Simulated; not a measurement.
**CuNiAu: equation of state with PBEsol**

CuNiAu:

```
CELL_PARAMETERS angstrom
2.74582 0.00000 0.00000
-1.37291 2.37795 0.00000
0.00000 0.00000 6.34098
ATOMIC_POSITIONS crystal
Au 0.33333 0.66667 0.99786
Cu 0.00000 0.00000 0.35092
Ni 0.66667 0.33333 0.65122
```

The cell comes from a database or a generator and needn't be the stable form of this composition.

| Quantity | Value |
| --- | --- |
| Program | unnamed code |
| Task | equation of state |
| Functional | PBEsol |
| Potentials or basis | built-in PAW |
| Cutoff | 420 eV |
| Density cutoff | 1680 eV |
| k mesh | 11 × 11 × 4 |
| Occupations | fermi-dirac, width 0.05 eV |
| Spin | collinear spin, ferromagnetic start |
| Starting moments | [0.0, 0.6, 1.0] μB |

```
Equilibrium volume                        : 13.21 Å³/atom
Bulk modulus at fixed shape and positions : 184 GPa
Pressure derivative of the bulk modulus   : 5.3
```

Energy against volume, from the lowest point:
| volume (Å³/atom) | energy (meV/atom) |
| --- | --- |
| 12.973 | 2.37 |
| 13.249 | 0.00 |
| 13.525 | 4.13 |
| 13.801 | 13.97 |
| 14.077 | 28.81 |
| 14.353 | 48.03 |
| 14.629 | 71.07 |

All runs of the series together: 5.2 min on 2 threads of Arm Neoverse V1, on a shared host.

Caveat: the cell was scaled at fixed shape and fractional positions, which overstates the stiffness of a crystal with free parameters, most of all of layers and chains. The run has no spin-orbit coupling, so splittings on Au are missing.
